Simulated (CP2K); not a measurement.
Co:

```
Co
1.0
     2.47200    0.00000    0.00000
    -1.23600    2.14081    0.00000
     0.00000    0.00000    4.02114
Co
2
Direct
  0.66667 0.33333 0.75000
  0.33333 0.66667 0.25000
```

```yaml
Program: CP2K 2026.2
Task: single point
Functional: PBE
Potentials_or_basis: POTENTIAL_UZH Co GTH-PBE-q17; TZVP-MOLOPT-PBE-GTH basis
Density_cutoff: 11565 eV
k_mesh: 12 × 12 × 7
Occupations: fermi-dirac, width 0.05 eV
Spin: collinear spin, ferromagnetic start
Starting_moments: "[2.0, 2.0] μB"
```

On this cell: pressure 6.5 GPa; largest force under 0.003 eV/Å; net moment 3.32 μB per cell; site moments Co +1.66 μB.

The same run follows on a disturbed copy (atoms moved at random, drawn with an rms of 0.05 Å):

```
CELL_PARAMETERS angstrom
2.47200 0.00000 0.00000
-1.23600 2.14081 0.00000
0.00000 0.00000 4.02114
ATOMIC_POSITIONS crystal
Co 0.66485 0.31270 0.74273
Co 0.34334 0.65289 0.24011
```

Problem. What does the disturbed cell give?

Solution. The energy moves by +0.4 meV/atom; pressure 6.6 GPa; largest force 0.094 eV/Å; net moment 3.32 μB per cell; site moments Co +1.66 μB.

Forces on the atoms (eV/Å):
```
Co   0.050  0.031 -0.061
Co  -0.049 -0.035  0.072
```

Stress tensor (GPa, compression positive):
```
 7.07 -0.47 -0.04
-0.47  7.73 -0.03
-0.04 -0.03  4.99
```

The forces don't sum to zero, so they hold noise of the program's grid.

Caveats: the basis of atomic orbitals isn't converged, which shifts pressures, moduli and gaps.

Of two timed runs behind this (PBE single point; inputs of 2 atoms), the shorter needed 4.5 min of wall time and the longer 7.1 min, on one thread of Arm Neoverse V1. Launch command: `OMP_NUM_THREADS=1 cp2k.psmp -i co_scf.inp -o co_scf.out`. The hosts were shared, so the times are rough.
